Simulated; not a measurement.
**LiPt: one contact scaled**

The task here is to estimate one member of a computed series from the others.

Method: DFT r²SCAN, with the methods named in each step.

1 further run of the same task is left out (it didn't finish).

### The starting structure

The structure is hexagonal, space group P-6m2 (No. 187). The conventional cell has a = 2.746 Å, b = 2.746 Å, c = 4.170 Å, α = 90.00°, β = 90.00°, γ = 120.00°. Li (site symmetry -6m2) is surrounded by 6 Pt at 2.62 Å and 6 Li at 2.75 Å. Around Pt (site symmetry -6m2) lie 6 Li at 2.62 Å and 6 Pt at 2.75 Å.

As a file:

```
CELL_PARAMETERS angstrom
2.74628 0.00000 0.00000
-1.37314 2.37835 0.00000
0.00000 0.00000 4.17047
ATOMIC_POSITIONS crystal
Li 0.00000 0.00000 0.50000
Pt 0.66667 0.33333 0.00000
```

Atoms are numbered in the order of the input: Li1, Pt2.

Set-up of the first run:

Input file input.yaml:

```yaml
crystal:
  lattice:
    - [2.746276649, 0.0, 0.0]
    - [-1.3731383245, 2.3783453438, 0.0]
    - [0.0, 0.0, 4.17046502]
  atoms:
    - { symbol: Li, position: [0.0, 0.0, 0.5] }
    - { symbol: Pt, position: [0.6666666667, 0.3333333333, 0.0] }
kpoints:
  mp_grid: { grid: [13, 13, 7] }
scf:
  occupations: { method: fermi_dirac, width: 0.05 }
hamiltonian:
  xc: r2scan
  pseudopotentials: { kind: all_electron, lapw: { basis_error: 0.001 } }
output:
  forces: true
  stress: true
  eigenvalues: true
  populations: true
```

Started as:

```
$ dft run input.yaml --threads 1 --pin off --max-ram 2048MiB --backend cpu --events-out ev --progress --plain --runs-dir out
```

Steps of the session up to this table: The bond as given, LAPW; Shortest bond scaled by 1, crystal datasets; Shortest bond scaled by 0.88, LAPW; Shortest bond scaled by 0.82, LAPW; Shortest bond scaled by 0.76, LAPW; Shortest bond scaled by 0.76, crystal datasets; Shortest bond scaled by 0.64, LAPW.

One of the session's tables, all rows but one given; the rest of the session is left out.

| method | length (Å) | force along the bond (eV/Å) | pressure (GPa) | largest force (eV/Å) |
| --- | --- | --- | --- | --- |
| LAPW | 1.677 | 10.886 | 38.28 | 10.993 |
| LAPW | 1.991 | 3.861 | 14.11 | 3.999 |
| LAPW | 2.148 | 2.248 | 7.41 | 2.380 |
| LAPW | 2.305 | 1.227 | 3.12 | 1.333 |
| LAPW | 2.620 | 0.000 | -0.06 | 0.000 |
| PAW | 1.677 | 10.846 | 38.17 | 10.953 |
| PAW | 1.991 | 3.857 | 14.09 | 3.995 |
| PAW | 2.148 | 2.249 | 7.41 | 2.381 |
| PAW | 2.305 | ? | ? | ? |
| PAW | 2.620 | 0.000 | -0.07 | 0.000 |
| PAW (source dft) | 1.677 | 10.914 | 38.44 | 11.021 |
| crystal datasets | 1.991 | 3.863 | 14.13 | 4.001 |
| crystal datasets | 2.620 | 0.000 | -0.06 | 0.000 |

**Question.** Estimate the row for PAW, 2.305.

As computed: force along the bond (eV/Å): 1.228; pressure (GPa): 3.12; largest force (eV/Å): 1.334. In the column «force along the bond (eV/Å)» it lies between LAPW, 2.305 (1.227) and LAPW, 2.148 (2.248).

To keep in mind: Warnings in the runs' records: gradients without spin orbit, crystal datasets made.

Cost: 13 timed runs behind this (inputs of 2 atoms) needed 4.2 to 96 s of wall time each (median 14 s), on one thread of AMD EPYC 9R45 (Zen 5). The hosts were shared with other jobs. The program was a development build.
